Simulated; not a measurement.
# BaZn: equation of state, part 2 of 2

How stiff is BaZn, and at what volume does the pressure vanish? The cell is scaled evenly, atoms carried along, and solved with LAPW, PAW and all-electron datasets made for the crystal.

DFT r²SCAN; a Materials Project cell. «Crystal datasets» are all-electron PAW datasets made for this crystal. The steps go on from the part before.

## (7) Volume × 1.02, LAPW

input.yaml reads:

```yaml
crystal:
  lattice:
    - [4.1055241493, 0.0, 0.0]
    - [0.0, 4.1055241493, 0.0]
    - [0.0, 0.0, 4.1055241493]
  atoms:
    - { symbol: Ba, position: [0.0, 0.0, 0.0] }
    - { symbol: Zn, position: [0.5, 0.5, 0.5] }
kpoints:
  mp_grid: { grid: [10, 10, 10] }
scf:
  occupations: { method: fermi_dirac, width: 0.03 }
hamiltonian:
  xc: r2scan
  pseudopotentials: { kind: all_electron, lapw: { basis_error: 0.00025 } }
output:
  forces: true
  stress: true
  eigenvalues: true
```

Standard output, cut to the lines that bear on the results:

```text
LAPW: plane waves up to 6.189 Å⁻¹, error target 2.5e-4 eV per atom; small_component_spin mean_spin; Zn in spheres of 1.810 Å, 20 of its electrons in bands, Dirac shells []; Ba in spheres of 1.745 Å, 28 of its electrons in bands, Dirac shells []
[...]
Pseudopotentials: kind: all_electron
Pseudopotential: Ba, LAPW, valence charge 28, Koelling and Harmon's equation, gaussian nucleus
Pseudopotential: Zn, LAPW, valence charge 20, Koelling and Harmon's equation, gaussian nucleus
Functional definition: r2SCAN
[...]
Crystal: 2 atoms, lattice volume = 69.200 Å³
Basis set: ecut = 145.95329911876078 eV, 257 PW (Γ), exchange–correlation at level 3
Bands: 29, of which v1, the nominal top of the filled ones, is band 24 counted from 1 (23 counted from 0)
Symmetry: 48 space group operations
Space group: Pm-3m (ITA 221), of the structure as read, at distance tolerance 4.1e-5 Å
k-points: 56 of 1000
[...]
the basis was enlarged: its passes take 2.1 MiB over the memory plan, 1 of 1 planned eigensolver slots
[...]
SCF iter  10: F=-270282.114659 eV  HF=-270282.114659 eV  |F-HF|=2.04e-9  |Δ(HF+E_count)|=   1.85e-8  Δρ=4.13e-6  dr2=1.82e-8  dr2_τ=1.20e-8  ethr=1.41e-10  ⟨swp⟩=3.0  Hψ=5386  notcnv=0
[...]
SCF converged after 10 iterations
Free energy (F): -270282.114659 eV
[...]
E sigma→0 (E₀):  -270282.111938 eV
Entropy (-TS):   -0.005442 eV (-2.721 meV/atom)
Fermi energy:    9.904253 eV
[...]
--- Forces (eV/Å), atoms counted from 1 ---
  atom   1  Ba    -0.00000000     0.00000000    -0.00000000
  atom   2  Zn     0.00000000     0.00000000     0.00000000
[...]
--- Stress (GPa, compression-positive) ---
       -0.404850      -0.000000       0.000000
       -0.000000      -0.404850       0.000000
        0.000000       0.000000      -0.404850
  P = ⅓ Tr σ = -0.4049 GPa (-4.049 kbar)
--- Band table (eV; the first three rows and the last of 56) ---
[...]
```

Wall time 18 s (1 thread, shared host).

Read from it: pressure -0.40 GPa; no gap.

## (8) Volume × 1.02, PAW

input.yaml: that of step 7 with these lines changed.

```diff
@@ -14,3 +14,3 @@
   xc: r2scan
-  pseudopotentials: { kind: all_electron, lapw: { basis_error: 0.00025 } }
+  pseudopotentials: { kind: paw }
 output:
@@ -19 +19,2 @@
   eigenvalues: true
+  efg: { contact_densities: true }
```

Standard output, cut to the lines that bear on the results:

```text
Ba: output.efg is read without spin–orbit coupling, which moves field gradients at and beside such atoms by some per cent and up to a factor of two; PAW files take it under magnetization.noncollinear and magnetization.spin_orbit
[...]
[... 4 set-up lines as earlier in the session ...]
[...]
Crystal: 2 atoms, lattice volume = 69.200 Å³
Basis set: ecut = 500 eV, 1791 PW (Γ), exchange–correlation on 120×120×120 points (64 copies of the dense FFT grid, shifted against one another)
Bands: 15, of which v1, the nominal top of the filled ones, is band 11 counted from 1 (10 counted from 0)
[... 2 set-up lines as earlier in the session ...]
[...]
--- Forces (eV/Å), atoms counted from 1 ---
  atom   1  Ba    -0.00000000     0.00000000     0.00000000
  atom   2  Zn     0.00000000    -0.00000000     0.00000000
[...]
--- Stress (GPa, compression-positive) ---
       -0.408326       0.000000       0.000000
        0.000000      -0.408326       0.000000
        0.000000       0.000000      -0.408326
  P = ⅓ Tr σ = -0.4083 GPa (-4.083 kbar)
--- PAW observables at the nuclei: V_zz in 10²¹ V/m², potentials from the cell's mean, atoms counted from 1 ---
  atom   1  Ba V_zz =    -0.000000   η = 0.0000   by run symmetry: forbidden
            electrostatic potential = -9620.705514 V   contact ρ = 2064296.144971 e/Å³
  atom   2  Zn V_zz =    +0.000000   η = 0.0000   by run symmetry: forbidden
            electrostatic potential = -3943.789858 V   contact ρ = 166483.935276 e/Å³
--- Band table (eV; the first three rows and the last of 56) ---
  k-point 0: bands = ["-21.6847", "-6.2755", "-6.2755", "-6.2755", "0.3874", "0.3874", "0.4577", "0.4577", "0.4577", "2.1005", "8.4154", "8.4154", "11.3543", "11.3543", "11.3543"]
[...]
```

Run time: 8.3 s. Hardware: 1 thread, shared host.

This run gives: pressure -0.41 GPa; no gap.

## (9) Volume × 1.04, LAPW

input.yaml reads:

```yaml
crystal:
  lattice:
    - [4.132184144, 0.0, 0.0]
    - [0.0, 4.132184144, 0.0]
    - [0.0, 0.0, 4.132184144]
  atoms:
    - { symbol: Ba, position: [0.0, 0.0, 0.0] }
    - { symbol: Zn, position: [0.5, 0.5, 0.5] }
kpoints:
  mp_grid: { grid: [10, 10, 10] }
scf:
  occupations: { method: fermi_dirac, width: 0.03 }
hamiltonian:
  xc: r2scan
  pseudopotentials: { kind: all_electron, lapw: { basis_error: 0.00025 } }
output:
  forces: true
  stress: true
  eigenvalues: true
```

Standard output, cut to the lines that bear on the results:

```text
LAPW: plane waves up to 6.143 Å⁻¹, error target 2.5e-4 eV per atom; small_component_spin mean_spin; Zn in spheres of 1.821 Å, 20 of its electrons in bands, Dirac shells []; Ba in spheres of 1.757 Å, 28 of its electrons in bands, Dirac shells []
[...]
[... 4 set-up lines as earlier in the session ...]
[...]
Crystal: 2 atoms, lattice volume = 70.557 Å³
Basis set: ecut = 143.76428429464045 eV, 257 PW (Γ), exchange–correlation at level 3
Bands: 29, of which v1, the nominal top of the filled ones, is band 24 counted from 1 (23 counted from 0)
[... 2 set-up lines as earlier in the session ...]
k-points: 56 of 1000
[...]
the search or the solves at the SCF's close seem to have found levels that the self-consistency loop had missed (the run counts 1). By its estimate they hold under 1e-12 electrons; where the run keeps them, the occupations were computed again with them
SCF converged after 10 iterations
Free energy (F): -270282.109564 eV
[...]
E sigma→0 (E₀):  -270282.106798 eV
Entropy (-TS):   -0.005531 eV (-2.766 meV/atom)
Fermi energy:    9.678824 eV
[...]
--- Forces (eV/Å), atoms counted from 1 ---
  atom   1  Ba     0.00000000     0.00000000     0.00000000
  atom   2  Zn    -0.00000000     0.00000000     0.00000000
[...]
--- Stress (GPa, compression-positive) ---
       -0.791477      -0.000000       0.000000
       -0.000000      -0.791477       0.000000
        0.000000       0.000000      -0.791477
  P = ⅓ Tr σ = -0.7915 GPa (-7.915 kbar)
--- Band table (eV; the first three rows and the last of 56) ---
[...]
```

It took 17 s on 1 thread, shared host.

In short: pressure -0.79 GPa; no gap.

## (10) Volume × 1.04, PAW

input.yaml: that of step 9 with these lines changed.

```diff
@@ -14,3 +14,3 @@
   xc: r2scan
-  pseudopotentials: { kind: all_electron, lapw: { basis_error: 0.00025 } }
+  pseudopotentials: { kind: paw }
 output:
@@ -19 +19,2 @@
   eigenvalues: true
+  efg: { contact_densities: true }
```

Standard output, cut to the lines that bear on the results:

```text
Ba: output.efg is read without spin–orbit coupling, which moves field gradients at and beside such atoms by some per cent and up to a factor of two; PAW files take it under magnetization.noncollinear and magnetization.spin_orbit
[...]
[... 4 set-up lines as earlier in the session ...]
[...]
Crystal: 2 atoms, lattice volume = 70.557 Å³
Basis set: ecut = 500 eV, 1791 PW (Γ), exchange–correlation on 128×128×128 points (64 copies of the dense FFT grid, shifted against one another)
Bands: 15, of which v1, the nominal top of the filled ones, is band 11 counted from 1 (10 counted from 0)
[... 2 set-up lines as earlier in the session ...]
[...]
--- Forces (eV/Å), atoms counted from 1 ---
  atom   1  Ba    -0.00000000    -0.00000000    -0.00000000
  atom   2  Zn     0.00000000     0.00000000     0.00000000
[...]
--- Stress (GPa, compression-positive) ---
       -0.794808       0.000000       0.000000
        0.000000      -0.794808       0.000000
       -0.000000       0.000000      -0.794808
  P = ⅓ Tr σ = -0.7948 GPa (-7.948 kbar)
--- PAW observables at the nuclei: V_zz in 10²¹ V/m², potentials from the cell's mean, atoms counted from 1 ---
  atom   1  Ba V_zz =    -0.000000   η = 0.0000   by run symmetry: forbidden
            electrostatic potential = -9620.421046 V   contact ρ = 2064295.578719 e/Å³
  atom   2  Zn V_zz =    +0.000000   η = 0.0000   by run symmetry: forbidden
            electrostatic potential = -3943.570336 V   contact ρ = 166483.600745 e/Å³
--- Band table (eV; the first three rows and the last of 56) ---
  k-point 0: bands = ["-21.9076", "-6.5062", "-6.5062", "-6.5062", "0.2176", "0.2176", "0.2838", "0.2838", "0.2838", "1.9546", "8.2394", "8.2394", "11.1155", "11.1155", "11.1155"]
[...]
```

Wall time 8.4 s (1 thread, shared host).

In short: pressure -0.79 GPa; no gap.

## (11) Volume × 1.04, crystal datasets

input.yaml: that of step 10 with these lines changed.

```diff
@@ -14,3 +14,3 @@
   xc: r2scan
-  pseudopotentials: { kind: paw }
+  pseudopotentials: { kind: all_electron, datasets: crystal }
 output:
```

Standard output, cut to the lines that bear on the results:

```text
[...]
band count auto-derived: 18 (N_el = 22.0; filled up to band 11; 15 by the electrons, moments and atoms)
Ba: output.efg is read without spin–orbit coupling, which moves field gradients at and beside such atoms by some per cent and up to a factor of two; PAW files take it under magnetization.noncollinear and magnetization.spin_orbit
[...]
[... 4 set-up lines as earlier in the session ...]
[...]
Crystal: 2 atoms, lattice volume = 70.557 Å³
Basis set: ecut = 240 eV, 619 PW (Γ), exchange–correlation on 90×90×90 points (27 copies of the dense FFT grid, shifted against one another)
[...]
--- Forces (eV/Å), atoms counted from 1 ---
  atom   1  Ba    -0.00000000     0.00000000     0.00000000
  atom   2  Zn     0.00000000     0.00000000     0.00000000
[...]
--- Stress (GPa, compression-positive) ---
       -0.790806       0.000000       0.000000
        0.000000      -0.790806       0.000000
        0.000000       0.000000      -0.790806
  P = ⅓ Tr σ = -0.7908 GPa (-7.908 kbar)
--- PAW observables at the nuclei: V_zz in 10²¹ V/m², potentials from the cell's mean, atoms counted from 1 ---
  atom   1  Ba V_zz =    +0.000000   η = 0.0000   by run symmetry: forbidden
            electrostatic potential = -9620.935636 V   contact ρ = 2061523.846372 e/Å³
  atom   2  Zn V_zz =    +0.000000   η = 0.0000   by run symmetry: forbidden
            electrostatic potential = -3943.471648 V   contact ρ = 166453.666252 e/Å³
--- Band table (eV; the first three rows and the last of 56) ---
  k-point 0: bands = ["-19.6500", "-4.2486", "-4.2486", "-4.2486", "2.4849", "2.4849", "2.5512", "2.5512", "2.5512", "4.2094", "10.4931", "10.4931", "13.3698", "13.3698", "13.3698", "14.8327"]
[...]
```

Run time: 21 s. Hardware: 1 thread, shared host.

Read from it: pressure -0.79 GPa; no gap.

## (12) All volumes together

The rows at scale 1 come from earlier runs of the unscaled cell with the same settings.

| method | volume (Å³/atom) | F above the lowest (meV/atom) | pressure (GPa) |
| --- | --- | --- | --- |
| LAPW | 32.565 | 4.3 | 1.02 |
| LAPW | 33.243 | 1.1 | 0.50 |
| LAPW | 33.922 | 0.0 | 0.02 |
| LAPW | 34.600 | 0.8 | -0.40 |
| LAPW | 35.278 | 3.4 | -0.79 |
| PAW | 32.565 | 4.3 | 1.02 |
| PAW | 33.243 | 1.1 | 0.49 |
| PAW | 33.922 | 0.0 | 0.02 |
| PAW | 34.600 | 0.8 | -0.41 |
| PAW | 35.278 | 3.4 | -0.79 |
| crystal datasets | 32.565 | – | 1.02 |
| crystal datasets | 33.922 | – | 0.02 |
| crystal datasets | 35.278 | – | -0.79 |

## (13) Outcome

The summary covers parts 1 to 2.

```
                      quantity           value
     equilibrium volume (LAPW)  33.957 Å³/atom
           bulk modulus (LAPW)        22.4 GPa
its pressure derivative (LAPW)             4.1
      equilibrium volume (PAW)  33.951 Å³/atom
            bulk modulus (PAW)        22.4 GPa
 its pressure derivative (PAW)             4.1
```

In words: By LAPW, the pressure vanishes at 33.96 Å³/atom (+0.1 % from the starting cell) and the bulk modulus there is 22.4 GPa (Birch-Murnaghan, third order). PAW's volume lies -0.02 % and its modulus less than 0.1 % from LAPW's. No thermal or zero-point expansion is included. Spin-orbit coupling is left out, though the cell holds Ba; in elements this heavy it can shift bands and gaps by tenths of an eV.
